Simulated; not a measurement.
What DFT gives for ScRu

```yaml
crystal:
  lattice:
    - [3.21010, 0.00000, 0.00000]
    - [0.00000, 3.21010, 0.00000]
    - [0.00000, 0.00000, 3.21010]
  atoms:
    - { symbol: Sc, position: [0.50000, 0.50000, 0.50000] }
    - { symbol: Ru, position: [0.00000, 0.00000, 0.00000] }
```

Single point with r2SCAN, no spin polarisation. Cutoff 500 eV, PAW datasets, 10×10×10 Γ-centred k mesh, fermi-dirac filling (width 0.0237 eV).

Question: What happens at the Fermi level?

Answer: It is a metal, with about 2.1 states/eV a cell as the mean within 0.25 eV of the Fermi level, mostly Ru d (59 %) and Sc d (24 %).

Question: What does the stress say?

Answer: The pressure is -2.5 GPa (compression positive), so with the atoms held at these fractions the cell would first shrink.

Question: How is the charge shared?

Answer: Bader charges in e: Sc +1.48, Ru -1.48. In the mean Sc gives up most and Ru takes most.

Question: What do density and ELF say about some of the short contacts?

Answer: Sc–Ru at 2.78 Å: least valence density 0.24 e/Å³ and ELF 0.14 there. Sc–Sc at 3.21 Å: least valence density 0.13 e/Å³ and ELF 0.17 there. Ru–Ru at 3.21 Å: least valence density 0.22 e/Å³ and ELF 0.43 there. These are pseudo-fields; inside the PAW spheres they differ from the all-electron ones.

Origin: a database entry at a rescaled volume.

Time and hardware: the run behind this (2 atoms in its input) needed 14 s of wall time on one thread (processor not recorded). The program was a development build.
